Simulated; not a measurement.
**Point defect: C on a P site in InP**

Computed with DFT PBE, scalar-relativistic, plane waves, PAW. (420 eV cutoff, 2×2×2 k-mesh, shifted by half a step, Gaussian smearing of 0.02 eV, collinear spin in charge 0 alone)

Host crystal, relaxed:

```
In P
1.0
     0.00000    2.97989    2.97989
     2.97989    0.00000    2.97989
     2.97989    2.97989    0.00000
In P
1 1
Direct
  0.00000 0.00000 0.00000
  0.75000 0.75000 0.75000
```

Supercell of 32 atoms, rows in host cell vectors: 1 -3 1; 1 1 1; -3 1 1. Atoms relax at the host's cell from a start displaced at random by 0.06 Å near the defect, so other minima may exist. The cell is small, so energies carry finite-size errors of tenths of an eV. The host's Kohn–Sham gap is 0.44 eV. Atoms are taken from and returned to the elements' standard states. Charged cells are corrected for image charges with the computed static dielectric tensor (mean 15.1) and aligned with the host's potential at far atoms (alignment terms reach 0.10 eV; the program doubts the alignment in some charges, where it is up to 0.10 eV). No band-filling term is added, and the Fermi level counts from the host's valence band top.

Defect: C on a P site at (0.750, 0.750, 0.750) of the host cell.

What is the formation energy of the neutral defect?

3.84 eV.

Does the neutral defect carry a moment, and how do its surroundings relax?

It changes the cell's moment by 0.99 μB. The nearest neighbours before are 4 In at 2.58 Å; after relaxation the atoms near the site are 4 In at 2.26 Å; the largest move is 0.32 Å.

Charges 0, -1 were computed. Which is stable where in the gap?

Among the charges computed the stable one is -1 at the valence band top and stays so across the gap. In charge 0 the extra carrier would gain by moving to a band edge of the host, so it isn't bound in the gap. In charge 0 the cell has partly filled bands: a level of the defect may be part filled, the carrier may sit in the host's bands, or levels may cross between the k points, so transitions that involve it are doubtful. Levels between neighbouring charges: (0/-1) -0.29 eV.

Cost: 3 runs of about 34 core-minutes in all, on Arm Neoverse V2 (shared hosts).